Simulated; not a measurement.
Crystal: YN.

```
Y N
1.0
     0.00000    2.64799    2.64799
     2.64799    0.00000    2.64799
     2.64799    2.64799    0.00000
Y N
1 1
Direct
  0.00000 0.00000 0.00000
  0.25000 0.25000 0.25000
```

The cell comes from a database or a generator and needn't be the stable form of this composition.

Base run:

| Quantity | Value |
| --- | --- |
| Program | unnamed code |
| Functional | HSE06 form with a typed share of exact exchange |
| Potentials or basis | built-in PAW |
| Cutoff | 420 eV (not typed: the program's choice for these potentials) |
| k mesh | 5 × 5 × 5 |
| Occupations | fermi-dirac, width 0.05 eV |
| Spin | no spin polarisation |

Its results: band gap on the k mesh 2.63 eV, indirect (least direct gap 2.90 eV); pressure -1.8 GPa.

Q: After a change of settings the same cell gave: band gap on the k mesh 3.25 eV, indirect (least direct gap 3.57 eV); pressure -2.8 GPa. Which change was it?
A. share of exact exchange from 0.1 to 0.5
B. share of exact exchange from 0.1 to 0.4
C. share of exact exchange from 0.1 to 0.25
D. share of exact exchange from 0.1 to 0.3

A: C.

Caveats: odd divisions of the mesh miss points on the zone boundary, where band edges often lie, so the gap on the mesh can be too wide; the PAW data sets come from PBE, with cores solved anew for the run's functional, which leaves a small shift of forces and pressure; the thresholds are loose for stress.

Cost: 8 timed runs behind this (inputs of 2 atoms) took 16 to 23 s of wall time each (median 16 s), on 2 threads of Intel Xeon at 2.7 GHz. Launch command: `dft run input.yaml --threads 2 --pin off --max-ram 5632MiB --backend cpu --events-out ev --progress --plain --runs-dir out`. The hosts were shared, so the times are rough. The program was a development build.
